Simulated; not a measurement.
# SiC: the cell at several levels of theory

Aim: relax SiC (database structure) with PBE, r2SCAN, PBEsol and LDA and see how far the functionals disagree on the cell.

Code: an electronic-structure code. PAW datasets, plane waves, zero pressure. No spin polarisation and no zero-point or thermal motion.

## (1) Starting point

The symmetry is P6_3mc (No. 186, hexagonal); conventional cell a = 3.076 Å, c = 10.071 Å, 10.31 Å³ an atom. Near Si stand 4 C at 1.88–1.89 Å; near C stand 4 Si at 1.88–1.89 Å.

The structure in full:

```cif
data_structure
_symmetry_space_group_name_H-M 'P6_3mc'
_symmetry_Int_Tables_number 186
_cell_length_a 3.0757
_cell_length_b 3.0757
_cell_length_c 10.0706
_cell_angle_alpha 90.000
_cell_angle_beta 90.000
_cell_angle_gamma 120.000
_cell_volume 82.50
loop_
_atom_site_label
_atom_site_type_symbol
_atom_site_symmetry_multiplicity
_atom_site_Wyckoff_symbol
_atom_site_fract_x
_atom_site_fract_y
_atom_site_fract_z
_atom_site_occupancy
Si1 Si 2 b 0.66667 0.33333 0.93784 1
Si2 Si 2 a 0.00000 0.00000 0.68789 1
C1 C 2 b 0.66667 0.33333 0.74980 1
C2 C 2 a 0.00000 0.00000 0.50046 1
```

## (2) PBE: cell and atoms

Contents of input.yaml:

```yaml
crystal:
  lattice:
    - [3.0756941497, 0.0, 0.0]
    - [-1.5378470748, 2.6636292679, 0.0]
    - [0.0, 0.0, 10.07064648]
  atoms:
    - { symbol: Si, position: [0.66666667, 0.33333333, 0.93784198] }
    - { symbol: Si, position: [0.33333333, 0.66666667, 0.43784198] }
    - { symbol: Si, position: [0.0, 0.0, 0.68789438] }
    - { symbol: Si, position: [0.0, 0.0, 0.18789438] }
    - { symbol: C, position: [0.66666667, 0.33333333, 0.74980259] }
    - { symbol: C, position: [0.33333333, 0.66666667, 0.24980259] }
    - { symbol: C, position: [0.0, 0.0, 0.50046005] }
    - { symbol: C, position: [0.0, 0.0, 0.00046005] }
kpoints:
  mp_grid: { grid: [12, 12, 2] }
hamiltonian:
  xc: pbe
scf:
  occupations: { method: fermi_dirac, width: 0.02 }
relax:
  f_tol: 0.005
  cell: {}
```

Run with:

```bash
> dft run input.yaml --threads 4 --pin off --max-ram 9216MiB --backend cpu --events-out ev --progress --plain --runs-dir out
```

Further steps of the session: r2SCAN: cell and atoms; PBEsol: cell and atoms; LDA: cell and atoms.

What does the calculation give? Wanted: for each run, a; c; volume; space group; SCF geometries.

As calculated:

```
 level  a (Å)   c (Å)  volume (Å³/atom)  space group  SCF geometries
   PBE  3.094  10.130            10.498       P6_3mc               8
r2SCAN  3.078  10.077            10.332       P6_3mc               6
PBEsol  3.078  10.076            10.335       P6_3mc               4
   LDA  3.058  10.012            10.138       P6_3mc               7
```

What this shows: From the start to the first minimum the volume moved by +1.8 %. LDA gives the smallest cell and PBE the largest; they differ by 3.5 % in volume, a mean of 1.2 % in length. A measured a is 3.0806 Å (300 K; a printed reference work, textbook); the misses are PBE +0.4 %, r2SCAN -0.1 %, PBEsol -0.1 %, LDA -0.7 %. The measured c of this compound is far from this cell's, so the row may belong to another stacking. A measured c is 15.1173 Å (300 K; a printed reference work, textbook); the misses are PBE -33.0 %, r2SCAN -33.3 %, PBEsol -33.3 %, LDA -33.8 %. So large a difference can come from the functional (as between layers that it hardly binds), but also from another choice of axes, another phase or a misread value. The calculation is for a static lattice, without the thermal expansion and zero-point motion that a measured cell holds.

**Sources of the measured values.**

The hexagonal space group P6₃mc covers several stackings of SiC, so each value below belongs to the polytype named.

For 6H at 292 K, polarised infrared reflectance puts the E1(TO) mode at 797.5 cm⁻¹ and the LO mode for E ⊥ c at a wavelength of 10.26 µm [2]. The TO value is a one-oscillator fit to a gray crystal, with reflectance scaled to a 97% maximum; the colour is linked to impurities that should not affect the main band [2].

For E ∥ c, A1(TO) is fitted at 787.8 cm⁻¹; its position is hard to constrain but clearly below that for E ⊥ c [2]. The corresponding A1(LO) is 966.9 cm⁻¹ with one oscillator and 968.9 cm⁻¹ with four [2]. Compiled 6H dielectric constants along c are 10.03 (static) and 6.70 (high-frequency) [3]. Their ratio, about 1.5, matches the squared LO/TO frequency ratio; this is a consistency check rather than independent support, since static constants of SiC are commonly derived from phonon frequencies by this very relation.

The four-oscillator fit adds weak features at 836.0 (broad), 883.7 and 888.5 cm⁻¹; the source suggests that impurities are connected with the strength of the folded modes [2]. A synthetic moissanite gem shows a further weak mode at 970.0 cm⁻¹ for E ⊥ c, which the source finds consistent with zone folding [2].

Hard X-ray photoemission from n-type 4H wafers, through about 10 nm of annealed SiO₂ on the Si face, gives C 1s at 282.7 eV, alike for four annealing atmospheres [6]. For the N₂-annealed sample, Si 1s lies at 1840.5 ± 0.1 eV, and Si 2s at 151.8 and 151.9 ± 0.1 eV with 6 and 4 keV photons [6]. These energies depend on the Fermi level, so splittings compare better with theory than absolute positions.

Compiled 6H bond lengths are 1.886 Å (three bonds) and 1.894 Å (along the stacking axis) [7]. Compiled cyclotron-resonance masses for 6H are 0.66 ± 0.02 (perpendicular) and 1.85 ± 0.03 m₀ (parallel) for holes, and 0.48 ± 0.02 m₀ for electrons (perpendicular) [8].

The compiled 6H indirect gap, 3.02 eV, is labelled room temperature [4] but matches the known low-temperature excitonic gap. Zero-point motion and exciton binding both place such an edge below a static quasiparticle gap.

Raman lines of a natural 6H grain from siliceous breccia include A1(LO) at 963.0 ± 0.3 cm⁻¹, below both infrared results, and E2(TO) at 762.0 and 783.0 ± 0.3 cm⁻¹ [1]. The E2 lines are unusual, lying some 5 cm⁻¹ below their customary positions.

Several compiled values are doubtful. The 4H c axis of 10.053 Å [3] is roughly 0.3% short. The 6H expansion along a, 4.3 × 10⁻⁶ /K [5], is too high for room temperature, where about 3 × 10⁻⁶ /K is usual. The 4H exciton binding energy of 35 meV [9] compares with a usual 20 meV. The 6H "optical phonon energy" of 0.104 eV [10] falls between the zone-centre TO and LO energies and represents neither.

Sources

[1] "Insight into the structural, elastic and electronic properties of a new orthorhombic 6O-SiC polytype" (2020, doi:10.1038/s41598-020-64415-4)
[2] "Optical properties of silicon carbide for astrophysical applications I. New laboratory infrared reflectance spectra and optical constants" (2008, arXiv:0803.1210)
[3] a printed reference work, on basic parameters of silicon carbide polytypes
[4] a printed reference work, on semiconductor band gaps, excitons and lattice parameters
[5] a printed reference work, on material properties of III-nitride semiconductors and SiC
[6] "Effects of nitridation on SiC/SiO$_2$ structures studied by hard X-ray photoelectron spectroscopy" (2019, arXiv:1912.06592)
[7] a printed reference work, on structural, mechanical and thermal properties of silicon carbide polytypes
[8] a printed reference work, on effective masses and transport in group IV semiconductors
[9] a printed reference work, on zinc oxide ultraviolet photodetectors and wide-gap semiconductors
[10] a printed reference work, on MESFET devices and semiconductor material properties

A printed reference work, textbook reports, for a bulk crystal of SiC at 300 K: lattice constant a 3.0806 Å; lattice constant c 15.1173 Å.

Wall-clock times with 8 atoms in the input: PBEsol relaxation, 6.8 s; LDA relaxation, 12 s; PBE relaxation, 13 s; r2SCAN relaxation, 21 s. They ran on 4 threads of Intel Xeon Platinum 8375C (Ice Lake). This isn't a like-for-like benchmark. The hosts were shared with other jobs. The program was a development build.
